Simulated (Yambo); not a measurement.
# TaC (Fm-3m) in Yambo: notebook, part 2 of 2

Yambo 5.3.0. The steps go on from the part before.

### Step 3. G0W0 quasiparticle levels, PBE, non-collinear spin, zero start, spin-orbit coupling

g0w00.in reads:

```
gw0
dyson
el_el_corr
rim_cut
HF_and_locXC
ppa
em1d
RandQpts= 1000000
RandGvec= 50 RL
EXXRLvcs= 82 Ry
VXCRLvcs= 82 Ry
Chimod= "HARTREE"
% BndsRnXp
 1 | 177 |
%
NGsBlkXp= 12 Ry
% LongDrXp
 1 | 1 | 1 |
%
PPAPntXp= 27.21138 eV
% GbndRnge
 1 | 177 |
%
GTermKind= "BG"
DysSolver= "n"
ExtendOut
% QPkrange
 1 | 1 | 13 | 26 |
 14 | 14 | 13 | 26 |
 16 | 16 | 13 | 26 |
%
```

scf.in reads:

```
&CONTROL
  calculation = 'scf'
  prefix = 'pwscf'
  outdir = './tmp'
  pseudo_dir = './pseudo'
/
&SYSTEM
  ibrav = 0
  nat = 2
  ntyp = 2
  ecutwfc = 82
  nbnd = 30
  occupations = 'smearing'
  smearing = 'fd'
  degauss = 0.00367493
  noncolin = .true.
  lspinorb = .true.
  force_symmorphic = .true.
/
&ELECTRONS
  conv_thr = 4d-10
  electron_maxstep = 120
  mixing_beta = 0.5
/
ATOMIC_SPECIES
Ta   180.9479 Ta.upf
C     12.0110 C.upf
CELL_PARAMETERS angstrom
   0.0000000000    2.2230000000    2.2230000000
   2.2230000000    0.0000000000    2.2230000000
   2.2230000000    2.2230000000    0.0000000000
ATOMIC_POSITIONS crystal
Ta     0.0000000000    0.0000000000    0.0000000000
C      0.5000000000    0.5000000000    0.5000000000
K_POINTS automatic
10 10 10 0 0 0
```

nscf.in reads:

```
&CONTROL
  calculation = 'nscf'
  prefix = 'pwscf'
  outdir = './tmp'
  pseudo_dir = './pseudo'
/
&SYSTEM
  ibrav = 0
  nat = 2
  ntyp = 2
  ecutwfc = 82
  nbnd = 177
  occupations = 'smearing'
  smearing = 'fd'
  degauss = 0.00367493
  noncolin = .true.
  lspinorb = .true.
  force_symmorphic = .true.
/
&ELECTRONS
  conv_thr = 1d-08
  diago_full_acc = .true.
  diago_thr_init = 1d-06
/
ATOMIC_SPECIES
Ta   180.9479 Ta.upf
C     12.0110 C.upf
CELL_PARAMETERS angstrom
   0.0000000000    2.2230000000    2.2230000000
   2.2230000000    0.0000000000    2.2230000000
   2.2230000000    2.2230000000    0.0000000000
ATOMIC_POSITIONS crystal
Ta     0.0000000000    0.0000000000    0.0000000000
C      0.5000000000    0.5000000000    0.5000000000
K_POINTS automatic
6 6 6 0 0 0
```

Potentials or basis: PseudoDojo 0.4 FR PBE standard.

The run is started by

```
OMP_NUM_THREADS=1 pw.x -in scf.in > scf.out
OMP_NUM_THREADS=1 pw.x -in nscf.in > nscf.out
cd tmp/pwscf.save; p2y; mv SAVE ../..; cd ../..
OMP_NUM_THREADS=1 yambo
OMP_NUM_THREADS=1 yambo -F g0w00.in -J g0w00 -C g0w00_out
```

Yambo's report:

```text
[... sections 02.01 to 02.04 as in the set-up run ...]

[... 5 lines left out ...]
  [X] Bosonic    Temperature                        :  0.258606E-1   300.100    [eV K]
  [X] Finite Temperature mode                       : yes
  [X] El. density                                   :  0.77375E+24 [cm-3]
  [X] Fermi Level                                   :  19.94981 [eV]

  [X] === Gaps and Widths ===
  [X] Conduction Band Min                           :  19.94981 [eV]
  [X] Valence Band Max                              :  19.94981 [eV]
  [X] Filled Bands                                  :  16
  [X] Metallic Bands                                :  17  22
  [X] Empty Bands                                   :   23  177

  [X] === Metallic Characters ===
  [X] N of el / N of met el                         :  17.00000   1.44647
  [X] Average metallic occ.                         :  0.120539

  [WARNING] [X] Metallic system

 [03] Transferred momenta grid and indexing
 ==========================================

 IBZ Q-points                                      :  16
 BZ  Q-points                                      :  216

 K/Q-points units:
 rlu = crystal or reduced units; cc = cartesian coordinates; iku = interal k-units

 Q [ 1]         [rlu]:  0.000000  0.000000  0.000000
[... 386 lines left out ...]
   B=26 Eo=  6.85 E=  6.95 E-Eo=  0.10 Re(Z)=0.58 Im(Z)=  0.34943 nlXC=-10.42245 lXC=-17.35351 So= -6.79846

  [WR./g0w00//ndb.QP]-------------------------------------------------------------
   Lattice constants                                :  4.200861  4.200861  4.200861
   Coulomb cutoff potential                         : none
   Electronic Temperature                           :  300.1000 [K]
   Bosonic    Temperature                           :  300.1000 [K]
   Green`s function   energies                      : Perdew, Burke & Ernzerhof(X)+Perdew, Burke & Ernzerhof(C)
   wavefunctions                                    : Perdew, Burke & Ernzerhof(X)+Perdew, Burke & Ernzerhof(C)
   PPA    diel. fun.  energies                      : Perdew, Burke & Ernzerhof(X)+Perdew, Burke & Ernzerhof(C)
   wavefunctions                                    : Perdew, Burke & Ernzerhof(X)+Perdew, Burke & Ernzerhof(C)
   QP tot states                                    :   42
   GW solver                                        : Newton
   GW approximation                                 : PPA
   PPA imaginary Energy                             :  27.21138 ev
   RIM G`s                                          :   51
   RIM random pts                                   :  1000000
   dS/dw steps                                      :  2
   dS/dw step                                       :  0.100000 ev
   X G`s                                            :  137 used
   X G`s                                            :  137 disk
   X bands                                          :    1  177
   X poles                                          :  100.0000 o/o
   X e/h E range                                    : -1.000000 -1.000000 ev
   X Hxc Kernel                                     : HARTREE
   X BZ energy Double Grid                          : no
   X Optical Averaged directions                    : none
   Sc/G bands                                       :    1  177
   Sc/G damping                                     :  0.100000 ev
   Sc bands terminator                              : yes
   Sc terminator kind                               : BG
   Sc Terminator pole                               :  40.81708
   Sx RL components                                 :  1893

   QP @ state[ 1 ] K range                          :  1  1
   QP @ state[ 1 ] b range                          :  13  26
   QP @ state[ 2 ] K range                          :  14  14
   QP @ state[ 2 ] b range                          :  13  26
   QP @ state[ 3 ] K range                          :  16  16
   QP @ state[ 3 ] b range                          :  13  26
   GF energies kind                                 : Perdew, Burke & Ernzerhof(X)+Perdew, Burke & Ernzerhof(C)
   GF WF`s kind                                     : Perdew, Burke & Ernzerhof(X)+Perdew, Burke & Ernzerhof(C)
   Xs energies kind                                 : Perdew, Burke & Ernzerhof(X)+Perdew, Burke & Ernzerhof(C)
   Xs WF`s kind                                     : Perdew, Burke & Ernzerhof(X)+Perdew, Burke & Ernzerhof(C)
```

o-g0w00.qp:

```text
# GW solver                                       : Newton
# GW approximation                                : PPA
# PPA imaginary Energy                            :   27.2113800    [ev]
[... 75 lines left out ...]
        16                 25                 6.851251           6.950954           0.099703          -17.35351          -10.42245          -6.798451          -6.831359          -7.214626           0.579868           0.349426           8.491466           77.51452
        16                 26                 6.851251           6.950947           0.099695          -17.35351          -10.42245          -6.798463          -6.831367          -7.214638           0.579868           0.349426           8.487938           77.54674
#
```

Wall time 67 min (1 thread of Arm Neoverse V1, shared host); peak memory 0.95 GiB.

Results:

```
Band gap on the k mesh, mean-field level : none (metal or under the smearing width)
```

Quasiparticle terms (eV):
```csv
k point,band,Kohn-Sham level,Vxc,Σx,Σc,Z,result
"(0.000, 0.000, 0.000)",13,-1.39,-14.93,-14.73,-0.13,0.78,-1.34
"(0.000, 0.000, 0.000)",14,-1.39,-14.93,-14.73,-0.13,0.78,-1.34
"(0.000, 0.000, 0.000)",15,-1.02,-14.69,-13.99,-0.72,0.79,-1.03
"(0.000, 0.000, 0.000)",16,-1.02,-14.69,-13.99,-0.72,0.79,-1.03
"(0.000, 0.000, 0.000)",17,-0.61,-15.28,-16.10,0.84,0.78,-0.60
"(0.000, 0.000, 0.000)",18,-0.61,-15.28,-16.10,0.84,0.78,-0.60
"(0.000, 0.000, 0.000)",19,-0.38,-15.33,-15.80,0.50,0.78,-0.36
"(0.000, 0.000, 0.000)",20,-0.38,-15.33,-15.80,0.48,0.78,-0.37
"(0.000, 0.000, 0.000)",21,-0.38,-15.33,-15.80,0.49,0.78,-0.36
"(0.000, 0.000, 0.000)",22,-0.38,-15.33,-15.80,0.49,0.78,-0.37
"(0.000, 0.000, 0.000)",23,0.82,-16.12,-11.64,-4.23,0.81,1.02
"(0.000, 0.000, 0.000)",24,0.82,-16.12,-11.64,-4.27,0.81,0.99
"(0.000, 0.000, 0.000)",25,0.82,-16.12,-11.64,-4.25,0.81,1.01
"(0.000, 0.000, 0.000)",26,0.82,-16.12,-11.64,-4.23,0.81,1.03
"(0.167, 0.333, -0.500)",13,-4.74,-14.13,-16.80,2.67,0.77,-4.74
"(0.167, 0.333, -0.500)",14,-4.74,-14.13,-16.80,2.67,0.77,-4.74
"(0.167, 0.333, -0.500)",15,-4.32,-15.09,-17.78,2.72,0.86,-4.29
"(0.167, 0.333, -0.500)",16,-4.32,-15.09,-17.78,2.72,0.86,-4.29
"(0.167, 0.333, -0.500)",17,-0.01,-15.08,-13.04,-1.87,0.79,0.12
"(0.167, 0.333, -0.500)",18,-0.01,-15.08,-13.04,-1.87,0.79,0.12
```

Caveat: the k mesh is coarse (spacing up to 0.41 Å⁻¹), so the values aren't converged; the plasmon-pole model is rough for a metal; the ground state has no gap, which makes the many-body step unreliable; this version prints the column dSc/dw multiplied by 27.2; the terminator is approximate in this version, by hundredths of an eV.
